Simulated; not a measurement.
Runs of the program on BePd. It takes space group Pm-3m (No. 221, cubic). Conventional cell: a = 2.813 Å, b = 2.813 Å, c = 2.813 Å, α = 90.00°, β = 90.00°, γ = 90.00°. Around Pd (site symmetry m-3m) lie 8 Be at 2.44 Å. Be (site symmetry m-3m) is surrounded by 8 Pd at 2.44 Å.

```tsv
level	gap on the mesh (eV)	pressure (GPa)	relaxed volume (Å³/atom)
BLYP	none	0.0	11.76
RPBE	none	0.0	(a)
PBE+D3(BJ)	none	0.0	10.84
PBEsol	none	0.0	10.95
PBE	none	0.0	11.31
PBE+D4	none	0.0	(b)
revPBE	none	0.0	11.50
```

Alike in all rows: task relaxation of cell and atoms; potentials or basis built-in PAW; no spin polarisation; cell relaxed; k mesh 9 × 9 × 9; cutoff (eV) 420; smearing fermi-dirac 0.05 eV.

Q: Fill in the values left out.

A: (a) 11.56; (b) 11.05.

Caveats: the plane-wave basis is chosen anew once the cell has moved, so the energies of steps on either side of that aren't comparable; the PAW data sets come from PBE, with cores solved anew for the run's functional, which leaves a small shift of forces and pressure (some runs); pairwise dispersion overbinds metals, which lowers pressure and volume (some runs).

A k mesh can miss the band edges, and the runs leave out spin-orbit coupling on Pd.

A gap of «none» marks a metal or a gap under the smearing width.

Wall time of the runs with 2 atoms in the input: PBE cell relaxation, 2.1 s; PBE+D3(BJ) cell relaxation, 2.1 s; PBEsol cell relaxation, 2.1 s; RPBE cell relaxation, 2.6 s; BLYP cell relaxation, 2.7 s; PBE+D4 cell relaxation, 3 s; revPBE cell relaxation, 3.2 s. They ran on 2 threads of Arm Neoverse V1. Each time covers all that its run computed. The hosts were shared, and the program was a development build.
